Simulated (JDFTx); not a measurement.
A run of JDFTx 1.7.0 (patched build) is set up as follows.

The input bands.in:

```
include SiC.lattice
coords-type Lattice
include SiC.ionpos

ion-species pseudo/Si.upf
ion-species pseudo/C.upf
elec-cutoff 41 328
elec-ex-corr lda-PW
elec-smearing Fermi 0.0018374661
elec-n-bands 9
electronic-minimize nIterations 30 energyDiffThreshold 1e-06
davidson-band-ratio 1.3
forces-output-coords Cartesian
include path.kpoints
symmetries none
fix-electron-density run.$VAR

dump-name bands.$VAR
dump End Ecomponents EigStats BandEigs Kpoints Forces
```

Contents of SiC.lattice:

```
lattice \
    0.0000000000     4.1177132256     4.1177132256 \
    4.1177132256     0.0000000000     4.1177132256 \
    4.1177132256     4.1177132256     0.0000000000
```

The input SiC.ionpos:

```
ion Si     0.0000000000     0.0000000000     0.0000000000 1
ion C      0.7500000000     0.7500000000     0.7500000000 1
```

path.kpoints

```
kpoint +0.0000000000 +0.0000000000 +0.0000000000 0.020000000000
kpoint +0.0714285714 +0.0000000000 +0.0714285714 0.020000000000
kpoint +0.1428571429 +0.0000000000 +0.1428571429 0.020000000000
kpoint +0.2142857143 +0.0000000000 +0.2142857143 0.020000000000
kpoint +0.2857142857 +0.0000000000 +0.2857142857 0.020000000000
kpoint +0.3571428571 +0.0000000000 +0.3571428571 0.020000000000
kpoint +0.4285714286 +0.0000000000 +0.4285714286 0.020000000000
kpoint +0.5000000000 +0.0000000000 +0.5000000000 0.020000000000
kpoint +0.5000000000 +0.0833333333 +0.5833333333 0.020000000000
kpoint +0.5000000000 +0.1666666667 +0.6666666667 0.020000000000
kpoint +0.5000000000 +0.2500000000 +0.7500000000 0.020000000000
kpoint +0.4375000000 +0.3125000000 +0.7500000000 0.020000000000
kpoint +0.3750000000 +0.3750000000 +0.7500000000 0.020000000000
kpoint +0.3281250000 +0.3281250000 +0.6562500000 0.020000000000
kpoint +0.2812500000 +0.2812500000 +0.5625000000 0.020000000000
kpoint +0.2343750000 +0.2343750000 +0.4687500000 0.020000000000
kpoint +0.1875000000 +0.1875000000 +0.3750000000 0.020000000000
kpoint +0.1406250000 +0.1406250000 +0.2812500000 0.020000000000
kpoint +0.0937500000 +0.0937500000 +0.1875000000 0.020000000000
kpoint +0.0468750000 +0.0468750000 +0.0937500000 0.020000000000
kpoint +0.0000000000 +0.0000000000 +0.0000000000 0.020000000000
kpoint +0.0833333333 +0.0833333333 +0.0833333333 0.020000000000
kpoint +0.1666666667 +0.1666666667 +0.1666666667 0.020000000000
kpoint +0.2500000000 +0.2500000000 +0.2500000000 0.020000000000
kpoint +0.3333333333 +0.3333333333 +0.3333333333 0.020000000000
kpoint +0.4166666667 +0.4166666667 +0.4166666667 0.020000000000
kpoint +0.5000000000 +0.5000000000 +0.5000000000 0.020000000000
kpoint +0.5250000000 +0.4500000000 +0.5250000000 0.020000000000
kpoint +0.5500000000 +0.4000000000 +0.5500000000 0.020000000000
kpoint +0.5750000000 +0.3500000000 +0.5750000000 0.020000000000
kpoint +0.6000000000 +0.3000000000 +0.6000000000 0.020000000000
kpoint +0.6250000000 +0.2500000000 +0.6250000000 0.020000000000
kpoint +0.5625000000 +0.2500000000 +0.6875000000 0.020000000000
kpoint +0.5000000000 +0.2500000000 +0.7500000000 0.020000000000
kpoint +0.5000000000 +0.2916666667 +0.7083333333 0.020000000000
kpoint +0.5000000000 +0.3333333333 +0.6666666667 0.020000000000
kpoint +0.5000000000 +0.3750000000 +0.6250000000 0.020000000000
kpoint +0.5000000000 +0.4166666667 +0.5833333333 0.020000000000
kpoint +0.5000000000 +0.4583333333 +0.5416666667 0.020000000000
kpoint +0.5000000000 +0.5000000000 +0.5000000000 0.020000000000
kpoint +0.4791666667 +0.4791666667 +0.5416666667 0.020000000000
kpoint +0.4583333333 +0.4583333333 +0.5833333333 0.020000000000
kpoint +0.4375000000 +0.4375000000 +0.6250000000 0.020000000000
kpoint +0.4166666667 +0.4166666667 +0.6666666667 0.020000000000
kpoint +0.3958333333 +0.3958333333 +0.7083333333 0.020000000000
kpoint +0.3750000000 +0.3750000000 +0.7500000000 0.020000000000
kpoint +0.6250000000 +0.2500000000 +0.6250000000 0.020000000000
kpoint +0.5833333333 +0.1666666667 +0.5833333333 0.020000000000
kpoint +0.5416666667 +0.0833333333 +0.5416666667 0.020000000000
kpoint +0.5000000000 +0.0000000000 +0.5000000000 0.020000000000
```

Potentials or basis: PseudoDojo-SR-LDA-0.4.1-standard with smoothed tails.

Run with:

```console
$ jdftx -c 1 -i bands.in -o bands.out
```

**Question.** Estimate the band gap along the path.

**Answer.** 1.33 eV, indirect (least direct gap 4.53 eV).

Levels at the corners of the path, in eV from the valence-band top:
```
point  band 2  band 3  band 4  band 5
    Γ    0.00    0.00    0.00    6.29
    X   -7.82   -3.20   -3.20    1.33
    W   -7.04   -5.02   -4.71    5.15
    K   -7.29   -5.57   -2.61    3.05
    Γ    0.00    0.00    0.00    6.29
    L   -8.56   -1.06   -1.06    5.39
    U   -7.29   -5.57   -2.61    3.05
    W   -7.04   -5.02   -4.71    5.15
    L   -8.56   -1.06   -1.06    5.39
    K   -7.29   -5.57   -2.61    3.05
    U   -7.29   -5.57   -2.61    3.05
    X   -7.82   -3.20   -3.20    1.33
```

Caveat: the top bands aren't converged at some points of the path.

**What was measured.**

From “Insight into the structural, elastic and electronic properties of a new orthorhombic 6O-SiC polytype”, 2020, pmc:7200658, for a bulk crystal of SiC: band gap 2.4 eV (indirect).

A measured gap of SiC is 2.4 eV (indirect; quoted in “Insight into the structural, elastic and electronic properties of a new orthorhombic 6O-SiC polytype”, 2020, pmc:7200658); the calculated 1.33 eV misses it by -1.07 eV. The value is that of LDA, without temperature or zero-point motion. Semilocal functionals fall short of measured gaps as a rule.

Timing: the LDA band structure behind this (2 atoms in its input) took 13 s of wall time on one thread of Arm Neoverse V1. The host was shared, so the time is rough.
